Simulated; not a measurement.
## Band edges of ZnSe (F-43m)

```
CELL_PARAMETERS angstrom
0.00000 2.83293 2.83293
2.83293 0.00000 2.83293
2.83293 2.83293 0.00000
ATOMIC_POSITIONS crystal
Zn 0.00000 0.00000 0.00000
Se 0.75000 0.75000 0.75000
```

Conventional cell: a = 5.666 Å, b = 5.666 Å, c = 5.666 Å, α = 90.00°, β = 90.00°, γ = 90.00°. Zn (atom 1) is surrounded by 4 Se at 2.45 Å. Se (atom 2) has 4 Zn at 2.45 Å as nearest neighbours.

Unless marked otherwise, the numbers come from r²SCAN, all-electron LAPW, scalar-relativistic. k mesh 8×8×8, fixed occupations, basis error target 1 meV/atom. The cell was relaxed by PAW under this functional.

Extrema are searched on a 12×12×12 mesh and refined by Newton steps; masses come from band slopes 0.005 Å⁻¹ away, 1/m* = (1/ħ²) d²E/dk², negative for holes (the finite step makes the lightest masses up to about 3 % heavy). k is in units of the reciprocal vectors.

Q: Where are the band edges, and is the gap direct?

A: The valence maximum lies at Gamma (0.000, 0.000, 0.000) and the conduction minimum at Gamma (0.000, 0.000, 0.000), so the generalised Kohn-Sham gap of 1.877 eV is direct.

Q: What are the electron masses at the edge?

A: The principal masses are 0.124, 0.124, 0.124 mₑ. One valley has a density-of-states mass (m₁m₂m₃)^(1/3) = 0.124; the direction-averaged conductivity mass 3/Σ(1/mᵢ) is 0.124 mₑ.

Q: Several bands lie at or near the hole edge, or its surface isn't an ellipsoid. What are the masses by direction?

A: 

```csv
direction,branch from the edge,its level at the point (eV from the edge),m*/mₑ
100,1,0.000,-0.6
100,2,0.000,-0.6
100,3,0.000,-0.133
110,1,0.000,-3.21
110,2,0.000,-0.6
110,3,0.000,-0.113
111,1,0.000,-1.31
111,2,0.000,-1.31
111,3,0.000,-0.107
11-2,1,0.000,-1.4
11-2,2,0.000,-0.822
11-2,3,0.000,-0.112
```

Q: Along the Cartesian direction 11-2 the conduction slope is 0.3066 eV·Å one step out. What is it four steps out, and what does that say?

A: 1.209 eV·Å, 3.942 times the first; a parabola would give 4, so the band is nearly parabolic here.

Q: What electronic dielectric constant and refractive index follow from the same bands (independent particles)?

A: ε∞ = (6.52, 6.52, 6.52), so n ≈ √ε∞ = 2.55 (mean over directions) well under the gap and the normal reflectivity is ((n − 1)/(n + 1))² = 0.191. With the conductivity mass, a hydrogenic donor screened by ε∞ alone would bind by 13.6 eV × m*/ε∞² = 40 meV; static screening by the ions makes it shallower. Local fields, left out here, lower ε∞ by several per cent.

Q: What gap does PAW give in the same cell?

A: 1.867 eV, -10 meV from the LAPW value.

Q: Cells strained by ±0.5 % (all lengths, zz alone, equal engineering shears γ in yz, zx, xy; ions relaxed) give deformation potentials. How do the edge levels move, in eV per unit strain against the centre of the top valence set?

A: 

| point | k | side | bands | level (eV) | d/dlnV | d/dε_zz | d/dγ | split/ε_zz | split/γ |
| --- | --- | --- | --- | --- | --- | --- | --- | --- | --- |
| Gamma | 0.00 0.00 0.00 | valence | 3 | 0.000 | 0.00 | 0.00 | 0.00* | 3.77 | 8.89 |
| Gamma | 0.00 0.00 0.00 | conduction | 1 | 1.877 | -4.29 | -4.29 | 0.00* | – | – |
| X | 0.50 0.50 0.00 | valence | 2 | -2.234 | 3.71 | 7.34 | 0.00* | 0.00 | 10.54 |
| X | 0.50 0.50 0.00 | conduction | 1 | 3.338 | 2.21 | 5.45 | 0.00* | – | – |
| X | 0.50 0.00 0.50 | valence | 2 | -2.234 | 3.71 | 1.89 | 0.00* | 1.96 | 10.54 |
| X | 0.50 0.00 0.50 | conduction | 1 | 3.338 | 2.21 | 0.59 | 0.00* | – | – |
| L | 0.00 0.50 0.00 | valence | 2 | -0.884 | 1.50 | 1.50 | -1.85 | 5.96 | 6.55 |
| L | 0.00 0.50 0.00 | conduction | 1 | 3.062 | -1.89 | -1.89 | -3.99 | – | – |
| L | 0.50 0.50 0.50 | valence | 2 | -0.884 | 1.50 | 1.50 | 5.56 | 5.96 | 0.00 |
| L | 0.50 0.50 0.50 | conduction | 1 | 3.062 | -1.89 | -1.89 | 11.98 | – | – |

For the triplet at Γ the single level moves against the pair by 3bε_zz and by 3√3 d (γ/2), so b = -1.26 eV and d = -3.42 eV.

Sets with another level within 0.15 eV are left out, since it mixes in under strain; the reference set stays in any case. Entries marked * vanish by symmetry to first order; what they show is the residue of the finite step. These cells use a basis error target of 0.5 meV/atom.

Keep in mind: no spin-orbit coupling on heavy atoms; semilocal gaps are low, and what follows the gap (onsets, screening, light masses) shifts with it; without spin-orbit coupling, bands that meet at the valence top are not the light and heavy holes of experiment; the frozen-core PAW files of the compared runs were fitted under PBE, their cores solved anew for this functional.

Cost: 12 timed runs behind this (inputs of 2 atoms) needed 8.5 s to 3.3 min of wall time each (median 51 s), on one thread of Arm Neoverse V1. For example: r2SCAN band structure, 1.9 min. Launch command: `dft run input.yaml --threads 1 --pin off --max-ram 3072MiB --backend cpu --events-out ev --progress --plain --runs-dir out`. The hosts were shared with other jobs. The program was a development build.
